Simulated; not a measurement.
The calculation used an electronic-structure code, DFT PBE, scalar-relativistic, plane waves, PAW. All cells share a 420 eV cutoff and Γ-centred k meshes spaced at most about 0.3 Å⁻¹ (about 0.25 or finer for metals, 2π included). No spin polarisation.

Temperature and zero-point effects are left out.

Two forms of LuH₂ were relaxed alike.

1. Space group Fm-3m (No. 225), cubic, a = 5.020 Å. Lu has 8 H at 2.17 Å; H is surrounded by 4 Lu at 2.17 Å and 6 H at 2.51 Å.

2. Space group P6_3/mmc (No. 194), hexagonal, a = 3.463 Å, c = 6.196 Å. Lu has 8 H at 2.13–2.22 Å; H has 1 H at 1.93 Å, 4 Lu at 2.13–2.22 Å and 3 H at 2.31 Å.

Question: Which would you expect to be lower, and how large is the difference?

Answer: Cell 1 is lower, by 212 meV/atom. Cell 1 has the fluorite type, space group Fm-3m (No. 225), 10.5 Å³/atom and no gap on its mesh; cell 2 has space group P6_3/mmc (No. 194), 10.7 Å³/atom and no gap. Origin: cell 1, reached from a cell as deposited in COD, among other starts; cell 2, invented. Shaken at random and relaxed again, cell 2 came back.

With hydrogen, zero-point motion can shift such differences by 10 meV/atom or more. Cells without such a test can be saddle points.
